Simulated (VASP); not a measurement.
SrFeO3:

```
Sr Fe O
1.0
     3.82881    0.00000    0.00000
     0.00000    3.82881    0.00000
     0.00000    0.00000    3.82881
Sr Fe O
1 1 3
Cartesian
  0.0000 0.0000 0.0000
  1.9144 1.9144 1.9144
  1.9144 1.9144 0.0000
  1.9144 0.0000 1.9144
  0.0000 1.9144 1.9144
```

The cell is a database's computed one.

Base run:

| Property | Result |
| --- | --- |
| Program | VASP 6.6.1 |
| Functional | PBEsol |
| Potentials or basis | VASP PAW PBE potentials, release 64 (Sr_sv, Fe, O) |
| Cutoff | 520 eV |
| k mesh | 5 × 5 × 5 |
| Occupations | fermi-dirac, width 0.05 eV |
| Spin | collinear spin, ferromagnetic start |
| Starting moments | [0.0, 3.0, 0.0, 0.0, 0.0] μB |
| Hubbard terms | Fe d U = 2 eV |

Its results: band gap on the k mesh none (metal or under the smearing width); pressure -2.2 GPa; net moment 3.77 μB per cell; site moments Sr +0.01; Fe +3.26; O +0.12 μB.

The run is repeated on the same cell with these changes: hubbard terms from Fe d U = 2 eV to Fe d U = 8 eV. What comes out?

Band gap on the k mesh none (metal or under the smearing width); pressure 4.3 GPa; net moment 4.97 μB per cell; site moments Sr -0.00; Fe +4.46; O +0.18 μB.

Caveats: the PAW data sets were made with another functional, which shifts forces and pressure a little; a cell with one magnetic atom can't hold antiferromagnetic order, which such compounds often take.

Cost: of two timed runs behind this (PBEsol+U single point; inputs of 5 atoms), the shorter needed 17 s of wall time and the longer 28 s, on one MPI rank of Intel Xeon 6975P-C (Granite Rapids). Launch command: `mpirun -np 1 vasp_std > vasp.out`. The hosts were shared with other jobs, which can slow a run.
